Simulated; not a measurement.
Crystal: SiO2.

```xyz
9
Lattice="4.9166 0.0000 0.0000 -2.4583 4.2579 0.0000 0.0000 0.0000 5.4316" Properties=species:S:1:pos:R:3 pbc="T T T"
Si    2.3049    0.0000    3.6211
Si    1.3058    2.2618    0.0000
Si   -1.1524    1.9961    1.8105
O     3.2409    0.6154    2.4561
O     2.7632    2.4989    0.6455
O     1.3708    1.1435    4.2666
O     0.3049    1.7589    1.1650
O     0.7826    3.6424    4.7861
O    -1.0875    3.1144    2.9756
```

The cell comes from a database or a generator and needn't be the stable form of this composition.

Base run:

| Item | Value |
| --- | --- |
| Program | unnamed code |
| Functional | PBE |
| Potentials or basis | PseudoDojo standard (PBE files) |
| Cutoff | 1143 eV |
| Density cutoff | 4572 eV |
| k mesh | 6 × 6 × 5 |
| Occupations | fermi-dirac, width 0.05 eV |
| Spin | no spin polarisation |

Its results: band gap on the k mesh 5.99 eV, indirect (least direct gap 6.29 eV); pressure 5.0 GPa; largest force 0.238 eV/Å.

The run is repeated on the same cell with these changes: potentials or basis from PseudoDojo standard (PBE files) to built-in PAW; cutoff from 1143 eV to 420 eV (not typed: the program's choice for these potentials); k mesh from 6 × 6 × 5 to 2 × 2 × 2. What comes out?

Band gap on the k mesh 5.98 eV, indirect (least direct gap 6.25 eV); pressure 5.5 GPa; largest force 0.286 eV/Å.

Caveats: some runs use coarse meshes.

Wall-clock times with 9 atoms in the input: PBE single point, 0.42 s; PBE band structure, 39 s. They ran on 4 threads of Arm Neoverse V2. Launch command: `dft run input.yaml --threads 4 --pin off --max-ram 11264MiB --backend cpu --events-out ev --progress --plain --runs-dir out`. The times give a sense of scale, and aren't a controlled comparison. The hosts were shared, so the times are rough. The program was a development build.
